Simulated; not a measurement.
Wanted: the native input for a run.

```yaml
Task: single point
Functional: PBEsol
Potentials_or_basis: built-in PAW
Cutoff: "420 eV (not typed: the program's choice for these potentials)"
k_mesh: 10 × 10 × 10
Occupations: fermi-dirac, width 0.05 eV
Spin: no spin polarisation
```

The system is ErCo2Ge2.

```
Er Ge Co
1.0
    -1.95256    1.95256    5.00002
     1.95256   -1.95256    5.00002
     1.95256    1.95256   -5.00002
Er Ge Co
1 2 2
Cartesian
  0.0000 0.0000 0.0000
  0.0000 0.0000 3.7262
  0.0000 0.0000 6.2738
  0.0000 1.9526 2.5000
  1.9526 0.0000 2.5000
```

The cell is a database's computed one.

The input as run:

input.yaml

```yaml
crystal:
  lattice:
    - [-1.9525576412, 1.9525576412, 5.0000157168]
    - [1.9525576412, -1.9525576412, 5.0000157168]
    - [1.9525576412, 1.9525576412, -5.0000157168]
  atoms:
    - { symbol: Er, position: [0.0, 0.0, 0.0] }
    - { symbol: Ge, position: [0.37261932, 0.37261932, 0.0] }
    - { symbol: Ge, position: [0.62738068, 0.62738068, 0.0] }
    - { symbol: Co, position: [0.75, 0.25, 0.5] }
    - { symbol: Co, position: [0.25, 0.75, 0.5] }
hamiltonian:
  xc: pbesol
  pseudopotentials: { kind: paw }
kpoints:
  mp_grid: { grid: [10, 10, 10] }
scf:
  occupations: { method: fermi_dirac, width: 0.05 }
output:
  forces: true
  stress: true
  eigenvalues: true
```

Potentials or basis: built-in PAW.

Launch:

```bash
$ dft run input.yaml --threads 2 --pin off --max-ram 5632MiB --backend cpu --events-out ev --progress --plain --runs-dir out
```

It gave:

The pressure is -0.5 GPa. The largest force is 0.149 eV/Å and the band gap on the k mesh is none (metal or under the smearing width).

Caveat: without U or exact exchange the f levels are misplaced, which can close gaps and shift moments and volumes; the PAW data sets come from PBE, with cores solved anew for the run's functional, which leaves a small shift of forces and pressure.

Run time: 15 s on 2 threads of Intel(R) Xeon(R) Platinum 8259CL CPU @ 2.50GHz (Skylake/Cascade Lake), with other jobs on the host, peak memory 0.64 GiB.
